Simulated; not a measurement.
## What strain does to MgTe (F-43m)

A 2-atom cell of MgTe (F-43m) from a materials database, relaxed with r2SCAN in a PAW code. It is cubic, F-43m (No. 216); conventional cell a = 6.466 Å, 33.80 Å³ an atom. Mg is surrounded by 4 Te at 2.80 Å; Te is surrounded by 4 Mg at 2.80 Å.

The axes x, y and z are those of this cell:
```
Mg Te
1.0
     0.00000    3.23312    3.23312
     3.23312    0.00000    3.23312
     3.23312    3.23312    0.00000
Mg Te
1 1
Direct
  0.00000 0.00000 0.00000
  0.75000 0.75000 0.75000
```

Unstrained: With PBE the gap is 2.416 eV and direct, at Γ. With r2SCAN the gap is 3.104 eV and direct, at Γ. The HSE06 gap is direct at Γ: 3.267 eV. Meshes: PBE 8×8×8, r2SCAN 8×8×8, HSE06 6×6×6. Strains are changes of length per length, and xy shears are angles. After each strain the atoms were relaxed again with r2SCAN within the symmetry that the strain leaves, so tilts or polar shifts that break it weren't tested; points keep the names that they have in the unstrained zone. The values are computed, spin-unpolarised, and not measurements.

Changes of the least gap in eV (an overlap counts as a negative gap):
```csv
strain,volume change (%),space group,PBE,r2SCAN,HSE06,"energy rise, r2SCAN (meV/atom)"
isotropic -3.45 % on every length,-10.0,F-43m,+0.272,-0.027,+0.137,46.8
"xy shear, engineering strain (angle) -1.2 %",0.0,Imm2,-0.038,-0.039,-0.040,0.3
```

Isotropic -3.45 % on every length. HSE06: the gap goes from 3.267 to 3.404 eV (+0.137 eV); it turns from direct (Γ) to indirect (Γ → X). Stress change with r2SCAN, compression positive: xx +4.89, yy +4.89, zz +4.89 GPa.

Xy shear, engineering strain (angle) -1.2 %. HSE06: the gap goes from 3.267 to 3.227 eV (-0.040 eV); with r2SCAN the top three valence levels at Γ, degenerate before, become 1+1+1 from the top over 74 meV. Stress change with r2SCAN, compression positive: xx 0.00, yy 0.00, zz 0.00, xy +0.23 GPa.

Spin-orbit coupling is left out, which matters wherever the heavy atoms make up the band edges.

The meshes of the hybrids are coarse, so their gaps aren't converged to the digits shown.

The splittings at Γ are without spin-orbit coupling, which regroups them where it is of like size or larger.

Wall times with 2 atoms in the input: PBE single point (3 runs), 1.1 to 3.8 s each; r2SCAN single point (3 runs), 2.4 to 8.8 s each; HSE06 single point (3 runs), 27 to 64 s each. They ran on 4 threads of Arm Neoverse V1 or Arm Neoverse V2. Launch command: `dft run input.yaml --threads 4 --pin off --max-ram 5529MiB --backend cpu --events-out ev --progress --plain --runs-dir out`. This isn't a like-for-like benchmark. The hosts were shared, and the program was a development build.
